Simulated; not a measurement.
## Li3Sb: energy against volume and a worked fit

```cif
data_structure
_symmetry_space_group_name_H-M 'Fm-3m'
_symmetry_Int_Tables_number 225
_cell_length_a 6.5449
_cell_length_b 6.5449
_cell_length_c 6.5449
_cell_angle_alpha 90.000
_cell_angle_beta 90.000
_cell_angle_gamma 90.000
_cell_volume 280.36
loop_
_atom_site_label
_atom_site_type_symbol
_atom_site_symmetry_multiplicity
_atom_site_Wyckoff_symbol
_atom_site_fract_x
_atom_site_fract_y
_atom_site_fract_z
_atom_site_occupancy
Sb1 Sb 4 a 0.00000 0.00000 0.00000 1
Li1 Li 8 c 0.25000 0.75000 0.75000 1
Li2 Li 4 b 0.50000 0.00000 0.00000 1
```

The cell comes from a database or a generator and needn't be the stable form of this composition.

The cell was scaled at fixed shape and fractions and run with an electronic-structure code, all-electron LAPW, scalar-relativistic; PBEsol, k mesh 7 × 7 × 7 on the cell of 4 atoms, fermi-dirac occupations of 0.05 eV, no spin polarisation, no spin-orbit coupling. Energies are those that the program minimises, any entropy of the smearing included. For a metal such a mesh isn't converged to the digits shown.

```tsv
V (Å³/atom)	energy over the lowest row (meV/atom)
16.4711	2.208
16.8215	?
17.1720	0.000
17.5224	1.185
17.8728	3.696
18.2233	7.415
18.5737	12.230
```

**Question.** Fit the third-order Birch-Murnaghan form, give V0, B0 and B′, and predict the energy left open.

**Answer.** With y = (V0/V)^(2/3), E = E0 + (9 V0 B0/16) [(y - 1)³ B′ + (y - 1)² (6 - 4y)]. Least squares through the rows shown give V0 = 17.0617 Å³/atom, E0 = -0.073 meV, B0 = 33.77 GPa (1 eV/Å³ = 160.218 GPa) and B′ = 3.85, with a largest miss of 0.003 meV. At V = 16.8215 the form with these constants gives 0.292 meV; the run gave 0.294 meV an atom.

The PBEsol equation of state behind this (4 atoms in its input) needed 8.9 s on 2 threads of Intel Xeon 6975P-C (Granite Rapids). The host was shared, and the program was a development build.
